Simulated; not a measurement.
Here is a calculation.

input.yaml

```yaml
crystal:
  lattice:
    - [4.16, 0.0, 0.0]
    - [-2.08, 3.6026656797, 0.0]
    - [0.0, 0.0, 6.82]
  atoms:
    - { symbol: I, position: [0.6666666667, 0.3333333333, 0.75] }
    - { symbol: I, position: [0.3333333333, 0.6666666667, 0.25] }
    - { symbol: Mn, position: [0.0, 0.0, 0.0], spin: 4.0 }
kpoints:
  mp_grid: { grid: [7, 7, 4] }
  band_path:
    path:
      - [0.0, 0.0, 0.0]
      - [0.5, 0.0, 0.0]
      - [0.3333333333, 0.3333333333, 0.0]
      - [0.0, 0.0, 0.0]
      - [0.0, 0.0, 0.5]
      - [0.5, 0.0, 0.5]
      - [0.3333333333, 0.3333333333, 0.5]
      - [0.0, 0.0, 0.5]
    npoints: 6
scf:
  occupations: { method: fermi_dirac, width: 0.05 }
hamiltonian:
  xc: pbesol
  pseudopotentials: { kind: all_electron, datasets: crystal }
magnetization:
  spin_polarized: true
output:
  forces: true
  stress: true
  eigenvalues: true
```

Potentials or basis: all-electron PAW datasets made for the crystal.

Launch:

```console
$ dft run input.yaml --threads 4 --pin off --max-ram 12288MiB --backend cpu --events-out ev --progress --plain --runs-dir out
```

Problem. Estimate the absolute moment.

Solution. 5.01 μB per cell.

Problem. Estimate the largest force.

Solution. 0.532 eV/Å.

Problem. What does it give for the site moments?

Solution. I +0.10; Mn +4.49 μB.

Problem. What does it give for the band gap along the path?

Solution. 1.10 eV, indirect (least direct gap 1.25 eV).

Levels at the corners of the path, in eV from the valence-band top:
Spin up:
| point | band 23 | band 24 | band 25 | band 26 | band 27 | band 28 | band 29 | band 30 | band 31 | band 32 |
| --- | --- | --- | --- | --- | --- | --- | --- | --- | --- | --- |
| Γ | -0.88 | -0.88 | -0.82 | -0.15 | -0.15 | 2.55 | 3.89 | 6.02 | 6.02 | 7.81 |
| M | -2.45 | -2.29 | -2.17 | -0.65 | -0.14 | 2.87 | 4.40 | 5.23 | 6.08 | 7.09 |
| K | -2.46 | -2.00 | -2.00 | -1.05 | -1.05 | 2.78 | 6.52 | 6.52 | 6.96 | 7.62 |
| Γ | -0.88 | -0.88 | -0.82 | -0.15 | -0.15 | 2.55 | 3.89 | 6.02 | 6.02 | 7.81 |
| A | -2.22 | -1.02 | -1.02 | 0.00 | 0.00 | 3.87 | 3.98 | 5.81 | 5.81 | 7.24 |
| L | -2.32 | -1.94 | -1.93 | -0.45 | -0.42 | 2.52 | 4.20 | 5.16 | 5.97 | 6.96 |
| H | -2.46 | -2.21 | -2.21 | -0.35 | -0.35 | 3.78 | 4.87 | 4.87 | 6.40 | 7.42 |
| A | -2.22 | -1.02 | -1.02 | 0.00 | 0.00 | 3.87 | 3.98 | 5.81 | 5.81 | 7.24 |
Spin down:
```
point  band 19  band 20  band 21  band 22  band 23  band 24  band 25  band 26
    Γ    -1.71    -0.74    -0.74    -0.69     1.41     1.41     1.47     2.27
    M    -2.62    -2.04    -1.99    -1.68     1.10     1.77     1.81     2.31
    K    -3.07    -2.47    -2.25    -2.25     1.59     1.79     1.79     2.09
    Γ    -1.71    -0.74    -0.74    -0.69     1.41     1.41     1.47     2.27
    A    -1.62    -1.62    -0.88    -0.88     1.41     1.41     1.50     2.38
    L    -1.97    -1.91    -1.75    -1.75     1.11     1.76     1.82     2.26
    H    -3.48    -2.89    -1.67    -1.67     1.62     1.72     1.72     2.36
    A    -1.62    -1.62    -0.88    -0.88     1.41     1.41     1.50     2.38
```

Caveat: spin-orbit coupling is left out, which moves the levels of the heavy elements; the cell's inner coordinates are idealised or old, which leaves forces on the atoms. A hybrid or GW would open this gap; PBEsol tends to underestimate it.

Time and hardware: the PBEsol band structure behind this (3 atoms in its input) took 20 s (wall time) on 4 threads of Arm Neoverse V1, with a peak memory of 0.88 GiB. The host was shared, so the time is rough. The program was a development build.
